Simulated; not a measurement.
# MoS2: notebook

One slab, MoS2, is run at these levels: LDA, PBE; tasks: relaxation of cell and atoms.

All numbers are computed with an electronic-structure code; they aren't measurements. Logs are shortened: lines on timing, memory, paths and dates and some standing lists are left out, and cuts for length are marked.

## (1) Starting point

The cell holds a slab with vacuum, 9 atoms: a = 3.184 Å, b = 3.184 Å, c = 28.387 Å, α = 90.00°, β = 90.00°, γ = 120.00°.

## (2) Relaxation of cell and atoms, LDA

input.yaml reads:

```yaml
crystal:
  lattice:
    - [3.1840155185, 0.0, 0.0]
    - [-1.5920077592, 2.757438325, 0.0]
    - [0.0, 0.0, 28.3873198]
  atoms:
    - { symbol: Mo, position: [0.3333333333, 0.6666666667, 0.22816477] }
    - { symbol: Mo, position: [0.3333333333, 0.6666666667, 0.77183523] }
    - { symbol: Mo, position: [0.6666666667, 0.3333333333, 0.0] }
    - { symbol: S, position: [0.6666666667, 0.3333333333, 0.17349309] }
    - { symbol: S, position: [0.6666666667, 0.3333333333, 0.71718751] }
    - { symbol: S, position: [0.3333333333, 0.6666666667, 0.94533412] }
    - { symbol: S, position: [0.6666666667, 0.3333333333, 0.28281249] }
    - { symbol: S, position: [0.6666666667, 0.3333333333, 0.82650691] }
    - { symbol: S, position: [0.3333333333, 0.6666666667, 0.05466588] }
hamiltonian:
  xc: lda
  pseudopotentials: { kind: paw }
kpoints:
  mp_grid: { grid: [10, 10, 1] }
scf:
  occupations: { method: fermi_dirac, width: 0.05 }
output:
  forces: true
  stress: true
  eigenvalues: true
relax:
  f_tol: 0.01
  max_steps: 40
  cell: { stress_tol: 0.05 }
```

Potentials or basis: built-in PAW.

The run is started by

```console
$ dft run input.yaml --threads 4 --pin off --max-ram 11264MiB --backend cpu --events-out ev --progress --plain --runs-dir out
```

Standard output:

```text
Warning: RAYON_NUM_THREADS=4 ignored (pool sized by the plan → 4); use --threads N
Engine: dft, x86_64-unknown-linux-gnu
Pseudopotentials: kind: paw
Pseudopotential: Mo, paw, valence charge 14, recommended cutoff 420 eV (normal), Mo.paw
Pseudopotential: S, paw, valence charge 6, recommended cutoff 420 eV (normal), S.paw
Functional definition: SPW92
  exchange = slater_x
  correlation = pw_c
Crystal: 9 atoms, lattice volume = 249.233 Å³
Basis set: ecut = 420 eV, 4895 PW (Γ)
Bands: 48, of which v1, the nominal top of the filled ones, is band 39 counted from 1 (38 counted from 0)
Symmetry: 12 space group operations
Space group: P-6m2 (ITA 187), of the structure as read, at distance tolerance 6.3e-5 Å
k-points: 14 of 100 (time reversal used)
Non-local potential: Mo, projectors of the file, l = 0: 3, l = 1: 2, l = 2: 2, l = 3: 1
Non-local potential: S, projectors of the file, l = 0: 2, l = 1: 2, l = 2: 2
PAW form: soft (Blöchl's): semilocal exchange-correlation on the pseudo side does not see the compensation charge
PAW frozen core: Mo, regenerated for the run's functional, and the local potential with it (the file was generated under x = pbe(κ = 0.804, μ = 0.2195149727645171), c = pbe(β = 0.06672455060314922))
PAW frozen core: S, regenerated for the run's functional, and the local potential with it (the file was generated under x = pbe(κ = 0.804, μ = 0.2195149727645171), c = pbe(β = 0.06672455060314922))
PAW one-centre angular grid: Mo, 590 points (default); XC on 64 Gauss nodes
PAW one-centre angular grid: S, 110 points (default); XC on 64 Gauss nodes
Initial density: superposition of atomic densities (neutral atoms: chi_scale 0, normalization atom), corrected by the library's trained network
Initial wavefunctions: pseudopotential atomic-orbital guess
Functional: x = slater, c = lda
SCF iter   1: F=—  HF=-19754.373474 eV  |F-HF|=—  |Δ(HF+E_count)|=         —  Δρ=6.56e-3  dr2=1.34e-1  ethr=1.77e-3  ⟨swp⟩=9.6  Hψ=3326  notcnv=0
preconditioner: auto → Resta (q_TF=auto, 2.248 Å⁻¹)  ε∞=6.1  [insulator: Δε(μ)=1.176 eV  Ē_g=7.636 eV  σ=0.050 eV  W_gap=1.00  n_scr=20 (ndim 8)  ℏωp=17.3 eV  f_vac=0.330  D(μ)=0.00/eV (n_scr^D=0)  ε∞_Penn≈6.1  vacuum switching on, ρ_ref=4.2e-3 e/Å³]
SCF iter   2: F=—  HF=-19754.367666 eV  |F-HF|=—  |Δ(HF+E_count)|=   5.81e-3  Δρ=3.60e-3  dr2=2.11e-2  ethr=1.72e-4  ⟨swp⟩=2.6  Hψ=1068  notcnv=0  defer=13
SCF iter   3: F=—  HF=-19754.366943 eV  |F-HF|=—  |Δ(HF+E_count)|=   7.22e-4  Δρ=2.00e-3  dr2=4.70e-3  ethr=2.71e-5  ⟨swp⟩=2.0  Hψ=872  notcnv=0  defer=13
SCF iter   4: F=—  HF=-19754.367515 eV  |F-HF|=—  |Δ(HF+E_count)|=   5.72e-4  Δρ=8.55e-4  dr2=2.27e-3  ethr=6.03e-6  ⟨swp⟩=2.2  Hψ=913  notcnv=0  defer=13
SCF iter   5: F=—  HF=-19754.367479 eV  |F-HF|=—  |Δ(HF+E_count)|=   3.61e-5  Δρ=1.82e-4  dr2=1.42e-4  ethr=2.92e-6  ⟨swp⟩=2.0  Hψ=762  notcnv=0  defer=13
SCF iter   6: F=—  HF=-19754.367487 eV  |F-HF|=—  |Δ(HF+E_count)|=   7.80e-6  Δρ=3.80e-5  dr2=6.53e-6  ethr=1.82e-7  ⟨swp⟩=2.1  Hψ=1027  notcnv=0  defer=13
SCF iter   7: F=—  HF=-19754.367477 eV  |F-HF|=—  |Δ(HF+E_count)|=   9.96e-6  Δρ=1.56e-5  dr2=1.57e-6  ethr=8.38e-9  ⟨swp⟩=2.2  Hψ=1051  notcnv=0  defer=13
SCF iter   8: F=—  HF=-19754.367477 eV  |F-HF|=—  |Δ(HF+E_count)|=   2.07e-7  Δρ=1.82e-5  dr2=1.90e-6  ethr=2.02e-9  ⟨swp⟩=2.6  Hψ=1228  notcnv=0  defer=13
SCF iter   9: F=-19754.367477 eV  HF=-19754.367477 eV  |F-HF|=3.94e-8  |Δ(HF+E_count)|=   2.71e-7  Δρ=3.29e-6  dr2=5.56e-8  ethr=1.28e-10  ⟨swp⟩=8.6  Hψ=3357  notcnv=0
SCF 1 converged in 9 iterations: F = -19754.367477 eV  dr2 = 5.56e-8
relax step   1: F+E_penalty+E_count = -19754.36747681 eV  Δ(F+E_penalty+E_count) = +0.000e0 eV  max|allowed force component| = 3.958e-1 eV/Å  Δτ_max = 0.0000 Å  P = -3.837 GPa  Ω = 249.233 Å³  (9 SCF iters, dr2 threshold 1.00e-7 eV, accepted)
Crystal: 9 atoms, lattice volume = 223.807 Å³
Basis set: ecut = 420 eV, 4353 PW (Γ)
Initial density: handed on by an earlier stage of this run
Initial wavefunctions: those handed on with the density
[... 63 lines left out ...]
SCF iter   3: F=—  HF=-19754.557507 eV  |F-HF|=—  |Δ(HF+E_count)|=   1.03e-7  Δρ=2.04e-6  dr2=2.87e-8  ethr=1.21e-10  ⟨swp⟩=2.3  Hψ=1030  notcnv=0
SCF iter   4: F=—  HF=-19754.557507 eV  |F-HF|=—  |Δ(HF+E_count)|=   2.52e-9  Δρ=5.79e-7  dr2=2.70e-9  ethr=3.69e-11  ⟨swp⟩=2.0  Hψ=846  notcnv=0
SCF iter   5: F=—  HF=-19754.557507 eV  |F-HF|=—  |Δ(HF+E_count)|=  6.37e-10  Δρ=3.27e-7  dr2=7.61e-10  ethr=3.47e-12  ⟨swp⟩=2.0  Hψ=967  notcnv=0
SCF iter   6: F=—  HF=-19754.557507 eV  |F-HF|=—  |Δ(HF+E_count)|=  1.13e-10  Δρ=2.27e-7  dr2=4.18e-10  ethr=1.00e-12  ⟨swp⟩=2.0  Hψ=994  notcnv=0
SCF iter   7: F=-19754.557507 eV  HF=-19754.557507 eV  |F-HF|=2.55e-11  |Δ(HF+E_count)|=  5.46e-11  Δρ=1.25e-7  dr2=2.20e-11  ethr=1.00e-12  ⟨swp⟩=4.9  Hψ=2908  notcnv=0
SCF 6 converged in 7 iterations: F = -19754.557507 eV  dr2 = 2.20e-11
relax step   6: F+E_penalty+E_count = -19754.55750721 eV  Δ(F+E_penalty+E_count) = +7.256e-4 eV  max|allowed force component| = 3.157e-3 eV/Å  Δτ_max = 0.0000 Å  P = +0.005 GPa  Ω = 233.242 Å³  stress off target by 2.11e-2 GPa  SCF on the basis re-selected at this cell (its energy is not comparable with the rows above)  (7 SCF iters)
basis re-selected at this cell: Δ(F+E_penalty+E_count) = +7.256e-4 eV, ΔP = -0.002 GPa vs the last step (what re-selecting the basis moved, of the pressure what is left beyond the Pulay correction that the steps carried, after the strain that the cell walked since its last selection, with what the two solves' SCF thresholds leave and, on support functions, any second-order correction that the steps lacked; it is no measure of the basis error at this ecutwfc). This SCF's stress stands 2.11e-2 GPa from its target on what of the cell is left free (relax.cell.stress_tol is 5.00e-2 GPa) and its largest allowed force component is 3.16e-3 eV/Å (relax.f_tol is 1.00e-2 eV/Å): within both
SCF converged after 7 iterations
Free energy (F): -19754.557507 eV
Harris-Foulkes:  -19754.557507 eV  (|F-HF|=2.55e-11)
Internal energy: -19754.557504 eV  (E = F + TS)
E sigma→0 (E₀):  -19754.557506 eV
Entropy (-TS):   -0.000003 eV (-0.000 meV/atom)
Fermi energy:    6.054663 eV
--- Per-component energies (eV) ---
  E_band       = -879.969127
  E_kinetic    = 1979.168702
  E_local      = -45815.739580  (includes V_loc(G=0)·N_el)
  E_nonlocal   = 619.190131
  E_hartree    = 22015.955470
  E_xc         = -1130.586007
  E_vxc        = -1219.893058  (∫ρ·V_xc dr)
  E_paw        = -12680.671267  (= ΣΔE_a)
  E_vpaw       = -474.606268  (= ΣTr[D̂ρ^β])
  E_aug_tail   = 0.000067  (compensation charges beyond the density's cutoff)
  E_ewald      = 15255.787348
  E_core_change = 2.337634  (= ΣΔE_core)
  E_smearing   = -0.000003  (= −TS)
  E_closure    = -0.000000  (closes the sum)
  Σ components = -19754.557507   (vs F -19754.557507, Δ=0.00e0)
--- Forces (eV/Å), atoms counted from 1 ---
  atom   1  Mo    -0.00000000    -0.00000000    -0.00065518
  atom   2  Mo    -0.00000000    -0.00000000     0.00065518
  atom   3  Mo    -0.00000000    -0.00000000    -0.00000000
  atom   4  S      0.00000000     0.00000000    -0.00100809
  atom   5  S      0.00000000    -0.00000000    -0.00161482
  atom   6  S     -0.00000000    -0.00000000    -0.00315714
  atom   7  S      0.00000000    -0.00000000     0.00161482
  atom   8  S      0.00000000     0.00000000     0.00100809
  atom   9  S     -0.00000000    -0.00000000     0.00315714
  max |Σ_I F_I| component: 8.93e-17 eV/Å
--- Stress (GPa, compression-positive) ---
       -0.002743       0.000000      -0.000000
        0.000000      -0.002743      -0.000000
       -0.000000      -0.000000       0.021077
  P = ⅓ Tr σ = 0.0052 GPa (0.052 kbar)
--- Band table (eV; the first three rows and the last of 14) ---
  k-point 0: bands = ["-55.6833", "-55.6792", "-55.6792", "-29.9398", "-29.9367", "-29.9367", "-29.6494", "-29.6494", "-29.6449", "-29.6449", "-29.6449", "-29.6449", "-9.4843", "-9.3587", "-9.2362", "-8.1569", "-7.9367", "-7.7586", "-1.3831", "-0.9641", "-0.5155", "2.2107", "2.2919", "2.2919", "2.3000", "2.3000", "2.3035", "2.3035", "2.9839", "3.4568", "3.4568", "3.4807", "3.4807", "3.4978", "3.4978", "3.8986", "4.5527", "5.2538", "5.6075", "7.8520", "7.8520", "7.8720", "7.8720", "7.8867", "7.8867", "8.0835", "8.0835", "8.1722"]
  k-point 1: bands = ["-55.6786", "-55.6745", "-55.6745", "-29.9308", "-29.9277", "-29.9277", "-29.6950", "-29.6905", "-29.6905", "-29.6597", "-29.6552", "-29.6552", "-9.3222", "-9.1978", "-9.0757", "-8.0821", "-7.8707", "-7.7015", "-1.2060", "-0.7935", "-0.3433", "1.8760", "1.9481", "1.9711", "1.9723", "2.4507", "2.4574", "2.4690", "2.4756", "2.8128", "3.2070", "3.2341", "3.2538", "3.6208", "3.7715", "4.2222", "4.5574", "5.1215", "5.3346", "7.6844", "7.6995", "7.7149", "7.7339", "7.8081", "7.8699", "7.8777", "7.9597", "8.0602"]
  k-point 2: bands = ["-55.6662", "-55.6622", "-55.6622", "-29.9069", "-29.9039", "-29.9039", "-29.8129", "-29.8084", "-29.8084", "-29.6865", "-29.6820", "-29.6820", "-8.8697", "-8.7507", "-8.6314", "-7.8733", "-7.6878", "-7.5447", "-0.7968", "-0.4272", "-0.0092", "1.1830", "1.2251", "1.3361", "1.3701", "1.7030", "1.9089", "2.6702", "2.7011", "2.7272", "2.9028", "2.9265", "2.9411", "3.5349", "3.7568", "4.1253", "4.3572", "4.5402", "4.5613", "7.0398", "7.2523", "7.4986", "7.5249", "7.6081", "7.6731", "7.7058", "7.9333", "8.0600"]
  k-point 13: bands = ["-55.6285", "-55.6244", "-55.6244", "-30.0174", "-30.0129", "-30.0129", "-29.9151", "-29.9107", "-29.9107", "-29.8339", "-29.8309", "-29.8309", "-7.0390", "-7.0294", "-6.9761", "-6.9725", "-6.9626", "-6.9593", "-0.7373", "-0.6638", "-0.5959", "-0.2160", "-0.1138", "-0.0765", "0.9233", "0.9490", "0.9611", "1.2371", "1.2714", "1.5214", "1.6867", "2.0194", "2.0278", "2.7867", "2.8735", "3.0909", "4.7235", "4.8027", "4.8754", "6.8916", "6.9327", "6.9647", "7.5461", "7.9651", "8.3949", "8.4359", "8.5859", "8.6138"]
--- Relaxed structure (5 steps of the walk, 5 accepted, 1 SCFs on fresh bases) ---
  F+E_penalty+E_count = -19754.55750721 eV   max|allowed force component| = 3.157e-3 eV/Å   (the final SCF, on the basis selected at the relaxed cell)
  cell:  # Å, volume = 233.2415 Å³
    - [3.1215959404678317, -2.8301566220472214e-11, 9.09460790593648e-34]
    - [-1.560797970209406, 2.7033813848096693, 3.891440494327774e-34]
    - [8.108363215786016e-33, 8.68753201691359e-33, 27.638972912491667]
  atoms:
    - { symbol: Mo, position: [0.33333333333333326, 0.6666666666666666, 0.2182901600795528] }
    - { symbol: Mo, position: [0.33333333333333326, 0.6666666666666666, 0.7817098399204471] }
    - { symbol: Mo, position: [0.6666666666666665, 0.3333333333333333, 1.3919294290577562e-19] }
    - { symbol: S, position: [0.6666666666666665, 0.3333333333333333, 0.16203776148099952] }
    - { symbol: S, position: [0.6666666666666665, 0.3333333333333333, 0.7255679250111647] }
    - { symbol: S, position: [0.33333333333333326, 0.6666666666666666, 0.9437685417409567] }
    - { symbol: S, position: [0.6666666666666665, 0.3333333333333333, 0.27443207498883526] }
    - { symbol: S, position: [0.6666666666666665, 0.3333333333333333, 0.8379622385190002] }
    - { symbol: S, position: [0.33333333333333326, 0.6666666666666666, 0.05623145825904336] }
```

It took 14 s on 4 threads of Intel Xeon 6975P-C (Granite Rapids), shared host; peak memory 0.66 GiB.

What came out:

| Quantity | Value |
| --- | --- |
| Free energy | -19754.5575 eV |
| Relaxed volume | 25.92 Å³/atom |
| Relaxed cell | a = 3.122 Å, b = 3.122 Å, c = 27.639 Å, α = 90.00°, β = 90.00°, γ = 120.00° |
| Space group after relaxing (to 0.05 Å) | P-6m2 (No. 187) |
| Energy gained by relaxing | 21.1 meV/atom |
| Ionic steps | 6 |
| Largest force after relaxing | 0.003 eV/Å |
| Band gap on the k mesh | 1.00 eV, indirect (least direct gap 2.02 eV) |

Forces in eV/Å, atoms in the order of the input:
```
Mo   0.000  0.000 -0.001
Mo   0.000  0.000  0.001
Mo   0.000  0.000  0.000
S    0.000  0.000 -0.001
S    0.000  0.000 -0.002
S    0.000  0.000 -0.003
S    0.000  0.000  0.002
S    0.000  0.000  0.001
S    0.000  0.000  0.003
```

The path:
```
step  energy change (eV)  largest force (eV/Å)  volume (Å³)
   1              0.0000                0.3958       249.23
   2             -0.0182                0.2712       223.81
   3             -0.1886                0.1048       233.46
   4             -0.1902                0.0435       232.28
   5             -0.1908                0.0031       233.24
   6             -0.1900                0.0032       233.24
```

Final structure:
```
Mo S
1.0
     3.12160    0.00000    0.00000
    -1.56080    2.70338    0.00000
     0.00000    0.00000   27.63897
Mo S
3 6
Direct
  0.33333 0.66667 0.21829
  0.33333 0.66667 0.78171
  0.66667 0.33333 0.00000
  0.66667 0.33333 0.16204
  0.66667 0.33333 0.72557
  0.33333 0.66667 0.94377
  0.66667 0.33333 0.27443
  0.66667 0.33333 0.83796
  0.33333 0.66667 0.05623
```

Caveat: the plane-wave basis is chosen anew once the cell has moved, so the energies of steps on either side of that aren't comparable; the PAW data sets come from PBE, with cores solved anew for the run's functional, which leaves a small shift of forces and pressure.

## (3) Relaxation of cell and atoms, PBE

input.yaml, as its differences from that of step 2:

```diff
@@ -16,3 +16,3 @@
 hamiltonian:
-  xc: lda
+  xc: pbe
   pseudopotentials: { kind: paw }
```

Potentials or basis: built-in PAW.

The run is started by

```console
$ dft run input.yaml --threads 4 --pin off --max-ram 11264MiB --backend cpu --events-out ev --progress --plain --runs-dir out
```

It took 19 s on 4 threads of Intel Xeon 6975P-C (Granite Rapids), shared host; peak memory 0.7 GiB.

It converged, with:

```yaml
Free_energy: -20288.4574 eV
Relaxed_volume: 29.08 Å³/atom
Relaxed_cell: a = 3.185 Å, b = 3.185 Å, c = 29.790 Å, α = 90.00°, β = 90.00°, γ = 120.00°
Space_group_after_relaxing_to_0.05_Å: P-6m2 (No. 187)
Energy_gained_by_relaxing: 4.0 meV/atom
Ionic_steps: 8
Band_gap_on_the_k_mesh: 1.63 eV, indirect (least direct gap 1.92 eV)
```

The path:
```
step  energy change (eV)  largest force (eV/Å)  volume (Å³)
   1              0.0000                0.2168       249.23
   2             -0.0249                0.0860       253.11
   3             -0.0307                0.0078       257.66
   4             -0.0340                0.0202       258.59
   5             -0.0350                0.0090       260.10
   6             -0.0351                0.0026       261.20
   7             -0.0351                0.0002       261.69
   8             -0.0362                0.0002       261.69
```

Final structure:
```yaml
crystal:
  lattice:
    - [3.18491, 0.00000, 0.00000]
    - [-1.59245, 2.75821, 0.00000]
    - [0.00000, 0.00000, 29.78988]
  atoms:
    - { symbol: Mo, position: [0.33333, 0.66667, 0.24742] }
    - { symbol: Mo, position: [0.33333, 0.66667, 0.75258] }
    - { symbol: Mo, position: [0.66667, 0.33333, 0.00000] }
    - { symbol: S, position: [0.66667, 0.33333, 0.19496] }
    - { symbol: S, position: [0.66667, 0.33333, 0.70013] }
    - { symbol: S, position: [0.33333, 0.66667, 0.94754] }
    - { symbol: S, position: [0.66667, 0.33333, 0.29987] }
    - { symbol: S, position: [0.66667, 0.33333, 0.80504] }
    - { symbol: S, position: [0.33333, 0.66667, 0.05246] }
```

Levels at points of the mesh, in eV from the valence-band top:
```csv
k point,band 35,band 36,band 37,band 38,band 39,band 40,band 41,band 42,band 43,band 44
"(0.00, 0.00, 0.00)",-1.67,-1.67,-0.29,-0.14,0.00,2.59,2.59,2.59,2.59,2.59
"(0.00, -0.50, 0.00)",-1.14,-1.14,-0.79,-0.79,-0.79,2.07,2.07,2.07,2.56,2.58
```

Caveat: the plane-wave basis is chosen anew once the cell has moved, so the energies of steps on either side of that aren't comparable. A hybrid or GW would open this gap; PBE tends to underestimate it.
